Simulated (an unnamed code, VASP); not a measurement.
Two plane-wave programs on TePt

The input INCAR:

```
PREC = Accurate
ENCUT = 520
EDIFF = 1E-7
ISMEAR = -1
SIGMA = 0.05
LREAL = False
LASPH = True
NELM = 60
ALGO = Normal
ISIF = 2
LWAVE = False
LCHARG = False
GGA = PE
NBANDS = 24
```

Contents of KPOINTS:

```
Automatic mesh
0
Gamma
  8 8 8
```

Contents of POSCAR:

```
TePt
1.0
    1.9411146507      1.1207030661      6.5250558655
   -1.9411146507      1.1207030661      6.5250558655
    0.0000000000     -2.2414061323      6.5250558655
Pt Te
2 2
Direct
    0.1296666667      0.1296666667      0.1296666667
    0.8703333333      0.8703333333      0.8703333333
    0.4020000000      0.4020000000      0.4020000000
    0.5980000000      0.5980000000      0.5980000000
```

File input.yaml:

```yaml
crystal:
  lattice:
    - [1.9411146507, 1.1207030661, 6.5250558655]
    - [-1.9411146507, 1.1207030661, 6.5250558655]
    - [0.0, -2.2414061323, 6.5250558655]
  atoms:
    - { symbol: Pt, position: [0.1296666667, 0.1296666667, 0.1296666667] }
    - { symbol: Pt, position: [0.8703333333, 0.8703333333, 0.8703333333] }
    - { symbol: Te, position: [0.402, 0.402, 0.402] }
    - { symbol: Te, position: [0.598, 0.598, 0.598] }
hamiltonian:
  xc: pbe
  pseudopotentials: { kind: paw }
kpoints:
  mp_grid: { grid: [8, 8, 8] }
scf:
  occupations: { method: fermi_dirac, width: 0.05 }
output:
  forces: true
  stress: true
  eigenvalues: true
  write_density: true
  write_potential: true
  elf: true
  volumetric_format: npy
```

Change from the starting cell: volume scaled by 0.94.

Alike in both runs: task single point; functional PBE; k mesh 8 × 8 × 8; occupations fermi-dirac, width 0.05 eV; no spin polarisation.

```csv
,VASP,unnamed code
version,VASP 6.6.1,unnamed code
potentials or method,"VASP PAW PBE potentials, release 64 (Pt, Te)",unnamed-code PAW
plane-wave cutoff (eV),520,420
valence electrons in the cell,32,68
```

The unnamed code gave:

```
gap on the k mesh at the Fermi level (eV)       : none
pressure (GPa)                                  : 15.0
largest component of the traceless stress (GPa) : 2.71
rms of the force components (eV/Å)              : 0.514
```

Task: Estimate VASP's values.

Result: gap on the k mesh at the Fermi level (eV): none; pressure (GPa): 14.7; largest component of the traceless stress (GPa): 2.63; rms of the force components (eV/Å): 0.503.

Atom by atom the forces differ by 0.012 eV/Å (rms over components). A gap of «none» marks a metal or a gap that the smearing closes. The two sets of potentials don't hold the same shells in valence.

Caveats: forces of over 1 eV/Å show positions far from the minimum, so gaps and moduli don't describe the material at rest. The runs have no spin-orbit coupling, so splittings on Pt, Te are missing.

Cost of the runs:

- unnamed code: 14 s of wall time on 1 thread of an Intel Xeon at 2.3 GHz, started by `dft run input.yaml --threads 1 --pin off --max-ram 3584MiB --backend cpu --events-out ev --progress --plain --runs-dir out`.

Each time is that of a single run on a host shared with other jobs, which can slow it. A run may also have computed things that aren't shown. The unnamed code was a development build.
